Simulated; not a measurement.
LDA, PBE, PBEsol and r²SCAN on MgTl

```yaml
crystal:
  lattice:
    - [3.63500, 0.00000, 0.00000]
    - [0.00000, 3.63500, 0.00000]
    - [0.00000, 0.00000, 3.63500]
  atoms:
    - { symbol: Mg, position: [0.00000, 0.00000, 0.00000] }
    - { symbol: Tl, position: [0.50000, 0.50000, 0.50000] }
```

Atom numbers follow the list: Mg1, Tl2.

The cell is COD entry 1523145, as deposited and not checked against the literature; nothing was relaxed. It is an old determination, and later ones may differ.

No spin–orbit coupling, which matters for the heavy atoms here.

One fixed cell is solved with several functionals by all-electron LAPW, scalar-relativistically. A positive pressure means that the functional wants a larger cell.

Settings: a Γ-centred 9×9×9 k mesh, Fermi–Dirac smearing of 0.05 eV, basis error target 0.5 meV/atom, no spin polarisation.

One of the runs gave P (GPa) = -2.41, lowest level at Γ above −25 eV, from the valence-band top or, without a gap, the Fermi level (eV) = -11.78. Which setting was it?
A. LDA
B. PBEsol
C. r²SCAN
D. PBE

A. The full set:
| setting | P (GPa) | lowest level at Γ above −25 eV, from the valence-band top or, without a gap, the Fermi level (eV) |
| --- | --- | --- |
| PBE | 1.51 | -11.84 |
| LDA | -2.41 | -11.78 |
| PBEsol | -0.68 | -11.79 |
| r²SCAN | -0.18 | -12.39 |

Time and hardware: 4 timed runs behind this (inputs of 2 atoms) took 9.2 to 13 s of wall time each, on one thread of Arm Neoverse V1 (where recorded). Some hosts were shared, so the times are rough. The program was a development build.
